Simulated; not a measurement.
# AgCl: course of a relaxation

Method: DFT PBE+D3(BJ), scalar-relativistic, plane waves, PAW. Run with 420 eV cutoff, 8×8×8 k-mesh, Gaussian smearing of 0.02 eV, no spin polarisation.

What was changed in AgF: F → Cl on all its sites, cell and atoms relaxed.

Input:

```yaml
crystal:
  lattice:
    - [0.0, 2.8281999317, 2.8281999317]
    - [2.8281999317, 0.0, 2.8281999317]
    - [2.8281999317, 2.8281999317, 0.0]
  atoms:
    - { symbol: Ag, position: [0.0, 0.0, 0.0] }
    - { symbol: Cl, position: [0.5, 0.5, 0.5] }
basis:
  ecutwfc: 420
kpoints:
  mp_grid: { grid: [8, 8, 8] }
hamiltonian:
  xc: pbe
  dispersion: d3bj
scf:
  occupations: { method: gaussian, width: 0.02 }
output:
  forces: true
  stress: true
  eigenvalues: true
relax:
  adjacent_minimum: "off"
  f_tol: 0.01
  max_steps: 60
  cell: { stress_tol: 0.1 }
```

F is the free energy. Steps run on the plane waves of an earlier cell, but the last one, and at times one on the way, on a freshly chosen basis, so a repeated geometry can differ a little in energy.

Steps:

```tsv
step	F − F(1) (eV)	largest force component (eV/Å)	V (Å³/atom)	P (GPa)
1	0.0000	0.000	22.622	-3.20
2	-0.0376	0.000	20.778	0.34
3	-0.0378	0.000	20.941	-0.06
4	-0.0370	0.000	20.941	-0.06
```

Relaxed structure:

```
CELL_PARAMETERS angstrom
0.00000 2.75635 2.75635
2.75635 0.00000 2.75635
2.75635 2.75635 0.00000
ATOMIC_POSITIONS crystal
Ag 0.00000 0.00000 0.00000
Cl 0.50000 0.50000 0.50000
```

Symmetry: Fm-3m, No. 225, cubic system. The conventional cell has a = 5.513 Å, b = 5.513 Å, c = 5.513 Å, α = 90.00°, β = 90.00°, γ = 90.00°. Ag (site symmetry m-3m) has 6 Cl at 2.76 Å as nearest neighbours. Around Cl (site symmetry m-3m) lie 6 Ag at 2.76 Å.

The run converged. The run took about 3 core-seconds.